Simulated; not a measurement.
HfTe2: convergence with smearing width

The system is HfTe2.

```
Hf Te
1.0
     3.99240    0.00000    0.00000
    -1.99620    3.45752    0.00000
     0.00000    0.00000    7.03236
Hf Te
1 2
Direct
  0.00000 0.00000 0.00000
  0.66667 0.33333 0.75270
  0.33333 0.66667 0.24730
```

The cell is a database's computed one.

| Quantity | Value |
| --- | --- |
| Program | unnamed code |
| Task | convergence study |
| Functional | PBE |
| Potentials or basis | JTH PAW |
| Cutoff | 1230 eV (not typed: the program's choice for these potentials) |
| k mesh | 7 × 7 × 3 |
| Occupations | gaussian, width 0.3 eV |
| Spin | no spin polarisation |
| Hubbard terms | Hf d U = 5 eV |

These are the settings of the first run; the series varies smearing width, with any setting tied to it.

Hardware: 2 threads of Intel(R) Xeon(R) Processor @ 2.50GHz (Skylake/Cascade Lake) (shared host).

```tsv
smearing width	energy less the tightest run, at zero smearing (meV/atom)	SCF cycles	CPU time (s)	peak memory (GiB)
0.3 eV	0.31	8	19	0.72
0.2 eV	0.02	8	19	0.72
0.15 eV	0.00	8	19	0.72
0.1 eV	0.00	8	19	0.72
0.05 eV	0.00	8	19	0.72
0.025 eV	0.00	8	19	0.72
0.01 eV	0.00	8	19	0.72
0.005 eV	0.00	8	19	0.72
```

Against the tightest run, the energy stays within 1 meV/atom from 0.3 eV on. The tightest run that finished is the yardstick and may itself not be fully converged.

Caveat, for the tightest run too: the U is typed as a test and isn't derived for this compound.
